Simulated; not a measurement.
Calculated electric field gradients for KAlB4H16

The cell is a computed structure from the Materials Project (it need not be an observed phase), atoms as given.

Space group Fddd:1 (No. 70); a = 9.9288, b = 13.4909, c = 14.8214 Å.

| site | Wyckoff | site symmetry | x | y | z |
| --- | --- | --- | --- | --- | --- |
| K | 8a | 222 | 0.0000 | 0.0000 | 0.0000 |
| Al | 8b | 222 | 0.7500 | 0.7500 | 0.7500 |
| B | 32h | 1 | 0.6466 | 0.5680 | 0.4027 |
| H13 | 32h | 1 | 0.5630 | 0.6158 | 0.4480 |
| H21 | 32h | 1 | 0.6191 | 0.5847 | 0.3248 |
| H29 | 32h | 1 | 0.6342 | 0.4771 | 0.4134 |
| H37 | 32h | 1 | 0.7560 | 0.5923 | 0.4315 |

One atom of each set is listed; the run and its k-mesh use a cell of 44 atoms with edges of 10.02, 8.92, 8.38 Å.

Level of theory: DFT, PBE, plane waves and PAW, scalar-relativistic, 420 eV cutoff, Γ-centred 4×4×4 k-points, Fermi–Dirac smearing 0.02 eV.

Conventions: |V_zz| ≥ |V_yy| ≥ |V_xx|, η = (V_xx − V_yy)/V_zz, C_Q = eQV_zz/h.

³⁹K: I = 3/2, Q = 60.30 mb; ²⁷Al: I = 5/2, Q = 146.6 mb; ¹⁰B: I = 3, Q = 84.59 mb; H-2: I = 1, Q = 2.858 mb. Nuclear quadrupole moments: year-2017 set (Pyykkö).

Question: Which values are expected at the nuclei?

Answer: 

```
site  atoms                         first shell  V_zz (10²¹ V/m²)     η  C_Q (MHz)
   K      2                  8 H at 2.81–2.91 Å              0.65  0.88      0.949
  Al      2                  8 H at 1.85–1.88 Å              0.99  0.16       3.51
   B      8  4 H at 1.21–1.25 Å, 1 Al at 2.25 Å             -1.08  0.28      -2.21
 H13      8  1 B at 1.25 Å; also 1 Al at 1.85 Å              1.48  0.44      0.102
 H21      8                       1 B at 1.21 Å              1.91  0.04      0.132
 H29      8  1 B at 1.24 Å; also 1 Al at 1.88 Å              1.52  0.41      0.105
 H37      8                       1 B at 1.21 Å              1.92  0.02      0.132
```

At H13, H21, H29 and H37 V_zz points along its bond to B (within 6°) in each case.

The lattice is static: at room temperature BH₄ may turn and average the couplings of its hydrogen.

The run took 71 s of wall time (71 s of CPU time) and 1 GiB at its peak, on 1 thread of Arm Neoverse V2 (aarch64; 8 cores open to the job, memory cap 2.5 GiB, no GPU), a shared host with a load of 0.4 a core.
